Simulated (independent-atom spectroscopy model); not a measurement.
## SrCrO₃: microprobe k-ratios

Material: SrCrO₃, density 5.28 g/cm³ (from a DFT-relaxed cell). k-ratios are calculated against notional pure-element standards by Monte Carlo with 8000 tracks; absorption is included, secondary fluorescence is not, and H to Be give no line. Absorption of lines under 1 keV comes from tables that are poor there, so their k-ratios are uncertain by tens of per cent; lines near an edge of the matrix are ill-defined too.

Beam 10 keV at normal incidence, take-off angle 40°.

```
 line  mass share (%)  k-ratio  k / mass fraction  escaping fraction  mean depth (nm)
Sr Lα            46.7    0.398               0.85               0.87              160
Cr Kα            27.7    0.268               0.97               0.98              110
 O Kα            25.6    0.157               0.61               0.41              180
```

Run: 0.37 s of CPU time on 1 thread of Intel(R) Xeon(R) Processor @ 2.60GHz (shared host), peak memory 0.87 GiB. The time includes the standards where they had not yet been cached.
